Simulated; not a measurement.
# Cr (Im-3m): a series of runs

Aim: see how the results for Cr move with the level of theory and the settings. Levels: PBE, LDA. Tasks: band structure.

Program: an electronic-structure code. These are calculated values, not measurements. Logs are shortened: lines on timing, memory, paths and dates and some standing lists are left out, and cuts for length are marked.

## 1. Starting point

The structure is cubic, space group Im-3m (No. 229). Conventional cell: a = 2.969 Å, b = 2.969 Å, c = 2.969 Å, α = 90.00°, β = 90.00°, γ = 90.00°. Around Cr (site symmetry m-3m) lie 8 Cr at 2.57 Å.

## 2. Band structure, PBE, collinear spin, ferromagnetic start

File input.yaml:

```yaml
crystal:
  lattice:
    - [-1.4844496776, 1.4844496776, 1.4844496776]
    - [1.4844496776, -1.4844496776, 1.4844496776]
    - [1.4844496776, 1.4844496776, -1.4844496776]
  atoms:
    - { symbol: Cr, position: [0.0, 0.0, 0.0], spin: 3.0 }
hamiltonian:
  xc: pbe
  pseudopotentials: { kind: paw }
magnetization:
  spin_polarized: true
kpoints:
  mp_grid: { grid: [12, 12, 12] }
  band_path:
    path:
      - [[0.0, 0.0, 0.0], [0.5, -0.5, 0.5], [0.0, 0.0, 0.5], [0.0, 0.0, 0.0], [0.25, 0.25, 0.25], [0.5, -0.5, 0.5]]
      - [[0.25, 0.25, 0.25], [0.0, 0.0, 0.5]]
    npoints: 14
scf:
  occupations: { method: fermi_dirac, width: 0.05 }
  n_extra_bands: 6
output:
  forces: true
  stress: true
  eigenvalues: true
  fatbands: false
```

Potentials or basis: built-in PAW.

On the command line:

```sh
$ dft run input.yaml --threads 2 --pin off --max-ram 5632MiB --backend cpu --events-out ev --progress --plain --runs-dir out
```

Output:

```text
Warning: RAYON_NUM_THREADS=2 ignored (pool sized by the plan → 2); use --threads N
scf.n_extra_bands = 6 over 7 filled bands (N_el = 14.0): the run solves 13 bands
Engine: dft, x86_64-unknown-linux-gnu
Pseudopotentials: kind: paw
Pseudopotential: Cr, paw, valence charge 14, recommended cutoff 420 eV (normal), Cr.paw
Functional definition: PBE
  parameter kappa = 0.804
  parameter beta = 0.06672455060314922
  exchange = pbe_x(kappa = kappa, mu = beta*pi^2/3)
  correlation = pbe_c(beta = beta)
Crystal: 1 atoms, lattice volume = 13.084 Å³
Basis set: ecut = 420 eV, 249 PW (Γ), exchange–correlation on 36×36×36 points (8 copies of the dense FFT grid, shifted against one another)
Bands: 13, of which v1, the nominal top of the filled ones, is band 7 counted from 1 (6 counted from 0)
Symmetry: 48 space group operations
Space group: Im-3m (ITA 229), of the structure as read, at distance tolerance 2.4e-5 Å
Magnetic group: BNS 229.140 (UNI 1642), of the structure as read, at distance tolerance 2.4e-5 Å
k-points: 72 of 1728
Non-local potential: Cr, projectors of the file, l = 0: 3, l = 1: 2, l = 2: 3, l = 3: 1
PAW form: soft (Blöchl's): semilocal exchange-correlation on the pseudo side does not see the compensation charge
PAW one-centre angular grid: Cr, 590 points (default); XC on 64 Gauss nodes
Initial density: superposition of atomic densities (chi_scale 0.1, normalization cell)
Starting moments: Σ|m| = 3 μB on 1 of 1 site
Initial wavefunctions: pseudopotential atomic-orbital guess
Functional: x = pbe(κ = 0.804, μ = 0.2195149727645171), c = pbe(β = 0.06672455060314922)
SCF iter   1: F=—  HF=-3380.549754 eV  |F-HF|=—  |Δ(HF+E_count)|=         —  Δρ=3.26e-1 (↑3.26e-1 ↓1.39e-1)  dr2=5.79e0  dr2_m=5.99e0  M=0.148 μB ∫|m|=0.152 μB  β_m=0.30  ethr=3.10e-3  ⟨swp⟩=3.8  Hψ=8381  notcnv=0
Mixer restart at iter 1: flushing history
preconditioner: auto → none  [metal: Δε(μ)=0.009 eV  Ē_g=11.022 eV  σ=0.050 eV  W_gap=0.04  n_scr=0 (ndim 8)  ℏωp=25.1 eV  f_vac=0.000  D(μ)=0.73/eV (n_scr^D=12)]
SCF iter   2: F=—  HF=-3378.099332 eV  |F-HF|=—  |Δ(HF+E_count)|=    2.45e0  Δρ=1.67e-1 (↑1.67e-1 ↓1.44e-1)  dr2=2.37e-1  dr2_m=2.85e0  M=0.167 μB ∫|m|=0.167 μB  β_m=0.44  ethr=3.10e-3  ⟨swp⟩=2.0  Hψ=4776  notcnv=0  defer=127
SCF iter   3: F=—  HF=-3377.715390 eV  |F-HF|=—  |Δ(HF+E_count)|=   3.84e-1  Δρ=8.11e-2 (↑8.11e-2 ↓5.24e-2)  dr2=1.49e-1  dr2_m=5.19e-1  M=0.082 μB ∫|m|=0.082 μB  β_m=0.51  ethr=1.69e-3  ⟨swp⟩=2.2  Hψ=3243  notcnv=0  defer=100
SCF iter   4: F=—  HF=-3377.607257 eV  |F-HF|=—  |Δ(HF+E_count)|=   1.08e-1  Δρ=3.69e-3 (↑2.96e-3 ↓3.69e-3)  dr2=3.58e-3  dr2_m=4.76e-4  M=0.013 μB ∫|m|=0.015 μB  β_m=0.76  ethr=1.07e-3  ⟨swp⟩=2.3  Hψ=3012  notcnv=0  defer=99
SCF iter   5: F=—  HF=-3377.607666 eV  |F-HF|=—  |Δ(HF+E_count)|=   4.09e-4  Δρ=6.99e-4 (↑5.46e-4 ↓6.99e-4)  dr2=7.20e-6  dr2_m=4.27e-5  M=0.003 μB ∫|m|=0.004 μB  β_m=0.84  ethr=2.56e-5  ⟨swp⟩=2.0  Hψ=2828  notcnv=0  defer=85
SCF iter   6: F=—  HF=-3377.607693 eV  |F-HF|=—  |Δ(HF+E_count)|=   2.75e-5  Δρ=1.63e-4 (↑1.39e-4 ↓1.63e-4)  dr2=1.74e-7  dr2_m=2.71e-6  M=0.001 μB ∫|m|=0.002 μB  β_m=0.92  ethr=5.14e-8  ⟨swp⟩=2.0  Hψ=2896  notcnv=0  defer=85
SCF iter   7: F=—  HF=-3377.607700 eV  |F-HF|=—  |Δ(HF+E_count)|=   6.55e-6  Δρ=2.96e-5 (↑6.08e-6 ↓2.96e-5)  dr2=6.63e-8  dr2_m=3.51e-8  M=0.000 μB ∫|m|=0.000 μB  β_m=0.96  ethr=1.24e-9  ⟨swp⟩=2.0  Hψ=2920  notcnv=0  defer=85
SCF iter   8: F=—  HF=-3377.607700 eV  |F-HF|=—  |Δ(HF+E_count)|=   1.36e-8  Δρ=1.97e-6 (↑1.97e-6 ↓1.45e-6)  dr2=4.99e-10  dr2_m=1.80e-10  M=0.000 μB ∫|m|=0.000 μB  β_m=0.98  ethr=4.73e-10  ⟨swp⟩=2.6  Hψ=2769  notcnv=0  defer=85
SCF iter   9: F=—  HF=-3377.607700 eV  |F-HF|=—  |Δ(HF+E_count)|=  2.90e-10  Δρ=4.69e-7 (↑1.26e-7 ↓4.69e-7)  dr2=2.65e-11  dr2_m=6.88e-12  M=0.000 μB ∫|m|=0.000 μB  β_m=0.99  ethr=3.57e-12  ⟨swp⟩=2.3  Hψ=2614  notcnv=0  defer=85
SCF iter  10: F=-3377.607700 eV  HF=-3377.607700 eV  |F-HF|=3.64e-12  |Δ(HF+E_count)|=  4.55e-12  Δρ=1.54e-7 (↑1.54e-7 ↓7.95e-8)  dr2=5.91e-12  dr2_m=2.21e-13  M=-0.000 μB ∫|m|=0.000 μB  ethr=1.00e-12  ⟨swp⟩=3.2  Hψ=5617  notcnv=0
SCF 1 converged in 10 iterations: F = -3377.607700 eV  dr2 = 5.91e-12
WARN: the starting moments were not kept: the SCF closed with an absolute magnetisation of 4.8e-7 μB, where they sum to 3 μB in size (1 site). That is at most 0.1 of that sum. Measured as dr2_m measures the in/out step, that magnetisation stands 1.0e-13 eV from none, at or under the dr2_threshold of 1.0e-7 eV: it is no larger than a step whose dr2_m would equal this threshold. The system may hold no moment; this SCF shows only that its start led to no more than that. To try another start: raise the starting moments (crystal.atoms[].spin, magnetization.per_species, magnetization.initial_magnetization, or on a non-collinear deck that types none of these the spinor_matrix: blocks that start its atoms; where the total moment is fixed, keep their sum and leave initial_magnetization as it is; typed ones take the place of any that the run laid by itself, positive ones on a crystal's lanthanoids without a Hubbard term where scf.initial_density.shell_occupations: [] is typed) or, if the notice of its spin-set hold's release reads "site moments contracting" or "site moments show no strong build", lengthen the hold (scf.mixing.spin_hold: { on: { confirm: 4 } }). Each may lead to a state that holds a moment. A second SCF, from the converged charge density, with the starting moments and any scf.initial_density.shell_occupations laid on it anew, would have followed, and was not run: the deck does not ask for one (magnetization.retry_lost_moments is false, the default). To let it run, set magnetization.retry_lost_moments: true and run the deck again, where that key's refused combinations let it; where memory then withholds it, that run's warning says so.
NSCF: frozen V_eff on 86 k-points
SCF converged after 10 iterations
Magnetization: -0.0000 μB (7.0000 up, 7.0000 down)
Absolute magnetization: 0.0000 μB (∫|ρ↑−ρ↓|, with the PAW one-centre terms)
Spin contamination: 0.0000 ħ² per cell (⟨S²⟩ above its minimum at these occupations)
Per-site moments (μB) at R_I (Å): [(-1.8833420602656693e-7, 1.0605961834390063)]
Free energy (F): -3377.607700 eV
Harris-Foulkes:  -3377.607700 eV  (|F-HF|=3.64e-12)
Internal energy: -3377.601710 eV  (E = F + TS)
E sigma→0 (E₀):  -3377.604705 eV
Entropy (-TS):   -0.005990 eV (-5.990 meV/atom)
Fermi energy:    16.740717 eV
--- Per-component energies (eV) ---
  E_band       = -180.014263
  E_kinetic    = 340.133778
  E_local      = -1282.529217  (includes V_loc(G=0)·N_el)
  E_nonlocal   = 77.703326
  E_hartree    = 549.915695
  E_xc         = -139.016871
  E_vxc        = -177.266701  (∫ρ·V_xc dr)
  E_paw        = -1194.022975  (= ΣΔE_a)
  E_vpaw       = -237.887033  (= ΣTr[D̂ρ^β])
  E_aug_tail   = 0.000306  (compensation charges beyond the density's cutoff)
  E_ewald      = -1729.785753
  E_smearing   = -0.005990  (= −TS)
  E_closure    = -0.000000  (closes the sum)
  Σ components = -3377.607700   (vs F -3377.607700, Δ=0.00e0)
--- Forces (eV/Å), atoms counted from 1 ---
  atom   1  Cr    -0.00000000     0.00000000    -0.00000000
  max |Σ_I F_I| component: 5.55e-32 eV/Å
--- Stress (GPa, compression-positive) ---
      -24.757424       0.000000      -0.000000
       -0.000000     -24.757424      -0.000000
       -0.000000       0.000000     -24.757424
  P = ⅓ Tr σ = -24.7574 GPa (-247.574 kbar)
--- Band table (eV; the first three rows and the last of 144) ---
  k-point 0 ↑: bands = ["-55.0707", "-26.0260", "-26.0260", "-26.0260", "9.3503", "16.0246", "16.0246", "16.0246", "17.7855", "17.7855", "38.0744", "38.0744", "38.0744"]
  k-point 1 ↑: bands = ["-55.0623", "-26.0687", "-26.0396", "-26.0261", "9.6224", "15.9277", "16.0064", "16.1989", "17.6840", "17.7931", "37.1746", "37.8992", "38.1728"]
  k-point 2 ↑: bands = ["-55.0394", "-26.1843", "-26.0765", "-26.0265", "10.3937", "15.6711", "15.9015", "16.6953", "17.5170", "17.8208", "34.9467", "37.0365", "38.4098"]
  k-point 71 ↓: bands = ["-54.8550", "-26.4588", "-26.4588", "-26.4588", "13.1690", "13.1690", "18.8601", "18.8601", "18.8601", "26.2938", "26.2938", "26.2938", "32.4211"]
```

It took 2.3 s on 2 threads of Intel Xeon at 2.70GHz, shared host; peak memory 0.31 GiB.

What came out:

```yaml
Free_energy: -3377.6077 eV
Pressure: -24.8 GPa
Band_gap_on_the_k_mesh: none (metal or under the smearing width)
Net_moment: 0.00 μB per cell
Absolute_moment: 0.00 μB per cell
```

Levels at the corners of the path, in eV from the Fermi level:
Spin up:
```tsv
point	band 5	band 6	band 7	band 8	band 9	band 10
Γ	-7.39	-0.72	-0.72	-0.72	1.04	1.04
H	-3.57	-3.57	2.12	2.12	2.12	9.55
N	-3.82	-2.02	0.87	1.02	1.32	2.45
Γ	-7.39	-0.72	-0.72	-0.72	1.04	1.04
P	-2.00	-2.00	-2.00	1.37	1.37	9.17
H	-3.57	-3.57	2.12	2.12	2.12	9.55
P	-2.00	-2.00	-2.00	1.37	1.37	9.17
N	-3.82	-2.02	0.87	1.02	1.32	2.45
```
Spin down:
```
point  band 4  band 5  band 6  band 7  band 8  band 9  band 10  band 11
    Γ  -42.77   -7.39   -0.72   -0.72   -0.72    1.04     1.04    21.33
    H  -43.20   -3.57   -3.57    2.12    2.12    2.12     9.55     9.55
    N  -42.77   -3.82   -2.02    0.87    1.02    1.32     2.45     8.55
    Γ  -42.77   -7.39   -0.72   -0.72   -0.72    1.04     1.04    21.33
    P  -43.07   -2.00   -2.00   -2.00    1.37    1.37     9.17     9.17
    H  -43.20   -3.57   -3.57    2.12    2.12    2.12     9.55     9.55
    P  -43.07   -2.00   -2.00   -2.00    1.37    1.37     9.17     9.17
    N  -42.77   -3.82   -2.02    0.87    1.02    1.32     2.45     8.55
```

Caveat: the starting moments collapsed, and a magnetic state may lie lower; so large a pressure means that the cell lies far from this level's equilibrium, or that cutoff or potentials fall short; the starting moments weren't kept.

## 3. Band structure, LDA, collinear spin, ferromagnetic start

input.yaml, as its differences from that of step 2:

```diff
@@ -8,3 +8,3 @@
 hamiltonian:
-  xc: pbe
+  xc: lda
   pseudopotentials: { kind: paw }
```

Potentials or basis: built-in PAW.

On the command line:

```sh
$ dft run input.yaml --threads 2 --pin off --max-ram 5632MiB --backend cpu --events-out ev --progress --plain --runs-dir out
```

Wall time 2.4 s (2 threads of Intel Xeon at 2.70GHz, shared host); peak memory 0.31 GiB.

The run converged. Its results:

```
Free energy            : -3322.7568 eV
Pressure               : -38.0 GPa
Band gap on the k mesh : none (metal or under the smearing width)
Net moment             : 0.00 μB per cell
Absolute moment        : 0.00 μB per cell
```

Levels at the corners of the path, in eV from the Fermi level:
Spin up:
| point | band 4 | band 5 | band 6 | band 7 | band 8 | band 9 | band 10 | band 11 |
| --- | --- | --- | --- | --- | --- | --- | --- | --- |
| Γ | -42.45 | -7.34 | -0.73 | -0.73 | -0.73 | 0.97 | 0.97 | 21.41 |
| H | -42.89 | -3.62 | -3.62 | 2.13 | 2.13 | 2.13 | 9.54 | 9.54 |
| N | -42.45 | -3.84 | -2.03 | 0.94 | 0.96 | 1.24 | 2.46 | 8.55 |
| Γ | -42.45 | -7.34 | -0.73 | -0.73 | -0.73 | 0.97 | 0.97 | 21.41 |
| P | -42.76 | -1.98 | -1.98 | -1.98 | 1.29 | 1.29 | 9.24 | 9.24 |
| H | -42.89 | -3.62 | -3.62 | 2.13 | 2.13 | 2.13 | 9.54 | 9.54 |
| P | -42.76 | -1.98 | -1.98 | -1.98 | 1.29 | 1.29 | 9.24 | 9.24 |
| N | -42.45 | -3.84 | -2.03 | 0.94 | 0.96 | 1.24 | 2.46 | 8.55 |
Spin down:
| point | band 3 | band 4 | band 5 | band 6 | band 7 | band 8 | band 9 | band 10 | band 11 | band 12 |
| --- | --- | --- | --- | --- | --- | --- | --- | --- | --- | --- |
| Γ | -42.45 | -42.45 | -7.34 | -0.73 | -0.73 | -0.73 | 0.97 | 0.97 | 21.41 | 21.41 |
| H | -42.89 | -42.89 | -3.62 | -3.62 | 2.13 | 2.13 | 2.13 | 9.54 | 9.54 | 9.54 |
| N | -42.65 | -42.45 | -3.84 | -2.03 | 0.94 | 0.96 | 1.24 | 2.46 | 8.55 | 16.24 |
| Γ | -42.45 | -42.45 | -7.34 | -0.73 | -0.73 | -0.73 | 0.97 | 0.97 | 21.41 | 21.41 |
| P | -42.76 | -42.76 | -1.98 | -1.98 | -1.98 | 1.29 | 1.29 | 9.24 | 9.24 | 9.24 |
| H | -42.89 | -42.89 | -3.62 | -3.62 | 2.13 | 2.13 | 2.13 | 9.54 | 9.54 | 9.54 |
| P | -42.76 | -42.76 | -1.98 | -1.98 | -1.98 | 1.29 | 1.29 | 9.24 | 9.24 | 9.24 |
| N | -42.65 | -42.45 | -3.84 | -2.03 | 0.94 | 0.96 | 1.24 | 2.46 | 8.55 | 16.24 |

Caveat: the starting moments collapsed, and a magnetic state may lie lower; the pressure on the cell as given is tens of GPa; the PAW data sets come from PBE, with cores solved anew for the run's functional, which leaves a small shift of forces and pressure; the starting moments weren't kept.
